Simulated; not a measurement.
# Rb₃MgH₅: Mg-25 NMR of the central transition

Cell: a computed structure from the Materials Project (it need not be an observed phase), taken as it stands.

```cif
data_Rb3MgH5
_symmetry_space_group_name_H-M 'I4/mcm'
_symmetry_Int_Tables_number 140
_cell_length_a 8.0247
_cell_length_b 8.0247
_cell_length_c 12.3238
_cell_angle_alpha 90.000
_cell_angle_beta 90.000
_cell_angle_gamma 90.000
loop_
_atom_site_label
_atom_site_type_symbol
_atom_site_symmetry_multiplicity
_atom_site_Wyckoff_symbol
_atom_site_fract_x
_atom_site_fract_y
_atom_site_fract_z
Rb1 Rb 8 h 0.6856 0.1856 0.0000
Rb5 Rb 4 a 0.0000 0.0000 0.2500
Mg Mg 4 b 0.5000 0.0000 0.2500
H9 H 16 l 0.6291 0.1291 0.3419
H17 H 4 c 0.0000 0.0000 0.5000
```

One atom of each set is listed; the run and its k-mesh use a cell of 18 atoms with edges of 8.38, 8.38, 8.38 Å.

Computed with an electronic-structure code: DFT, r2SCAN, plane waves and PAW, scalar-relativistic, 500 eV cutoff, Γ-centred 5×5×5 k-points, Fermi–Dirac smearing 0.02 eV.

Mg-25 has I = 5/2 and Q = 199.4 mb (Pyykkö 2018); at 9.4 T its Larmor frequency is ν₀ = 24.5 MHz. Only the quadrupole interaction is simulated: positions count from each site's isotropic chemical shift, and J coupling is left out, as are shift anisotropy and dipolar coupling, which fast spinning averages.

(1) Simulate the second-order pattern (fast magic-angle spinning, Gaussian broadening 0.1 kHz) of site Mg (4 H at 1.85 Å).

Results:

(1) The calculation gives C_Q = -3.00 MHz and η = 0.00, so ν_Q = 0.450 MHz and the centre of gravity lies at -90.0 ppm (-2.21 kHz).

```tsv
offset (kHz)	height
-5.753	0
-5.618	0
-5.483	3
-5.348	4
-5.212	4
-5.077	4
-4.942	4
-4.807	5
-4.672	5
-4.537	5
-4.402	5
-4.267	5
-4.131	5
-3.996	5
-3.861	5
-3.726	6
-3.591	7
-3.456	70
-3.321	67
-3.185	46
-3.050	40
-2.915	35
-2.780	34
-2.645	32
-2.510	32
-2.375	31
-2.240	31
-2.104	31
-1.969	32
-1.834	33
-1.699	34
-1.564	36
-1.429	38
-1.294	42
-1.159	48
-1.023	60
-0.888	100
-0.753	66
-0.618	0
-0.483	0
```

An axis of threefold or higher order runs through Mg, so V_zz lies along it and η is zero.

The run took 61 s of wall time (61 s of CPU time) and 1.9 GiB at its peak, on 1 thread of Arm Neoverse V2 (aarch64; 8 cores open to the job, memory cap 2.5 GiB, no GPU), a shared host with a load of 0.6 a core.
